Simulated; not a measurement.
Runs of the program on ThH2. The structure is tetragonal, space group I4/mmm (No. 139). The conventional cell has a = 4.100 Å, b = 4.100 Å, c = 5.030 Å, α = 90.00°, β = 90.00°, γ = 90.00°. Th (site symmetry 4/mmm) is surrounded by 8 H at 2.40 Å. Around H (site symmetry -4m2) lie 4 Th at 2.40 Å and 2 H at 2.51 to 2.52 Å.

| level | spin | k mesh | cutoff (eV) | gap on the mesh (eV) | pressure (GPa) |
| --- | --- | --- | --- | --- | --- |
| revPBE | off | 9 × 9 × 9 | 420 | none | -2.3 |
| PBE | off | 9 × 9 × 9 | 420 | none | -3.3 |
| BLYP | off | 9 × 9 × 9 | 420 | none | (b) |
| PBE | SOC, no magnetisation | 7 × 7 × 7 | 420 | none | -3.6 |
| RPBE | off | 9 × 9 × 9 | 420 | none | (a) |
| PBEsol | off | 9 × 9 × 9 | 420 | none | -6.0 |
| r2SCAN | off | 9 × 9 × 9 | 500 | none | -3.3 |
| LDA | off | 9 × 9 × 9 | 420 | none | -7.3 |
| PBE | off | 7 × 7 × 7 | 420 | none | -3.3 |

Alike in all rows: task band structure; potentials or basis built-in PAW; cell as given; smearing fermi-dirac 0.05 eV.

Task: Fill in the values left out.

Result: (a) -1.9; (b) 0.5.

Caveats: spin-orbit coupling is left out, which moves the levels of the heavy elements (some runs); the PAW data sets come from PBE, with cores solved anew for the run's functional, which leaves a small shift of forces and pressure (some runs); the magnetic or orbital state may not be the lowest (some runs).

A k mesh can miss the band edges, and rows without SOC leave out spin-orbit coupling on Th.

A gap of «none» marks a metal or a gap under the smearing width.

Time and hardware: 9 timed runs behind this (inputs of 3 atoms) took 1.8 to 14 s of wall time each (median 2.6 s), on 2 threads of Arm Neoverse V1. Of these: PBE band structure (2 runs), 1.8 to 2.4 s each; LDA band structure, 2.4 s; revPBE band structure, 2.6 s; BLYP band structure, 3.2 s; r2SCAN band structure, 6 s; PBE band structure with spin-orbit coupling, 14 s. This isn't a like-for-like benchmark. The hosts were shared, and the program was a development build.
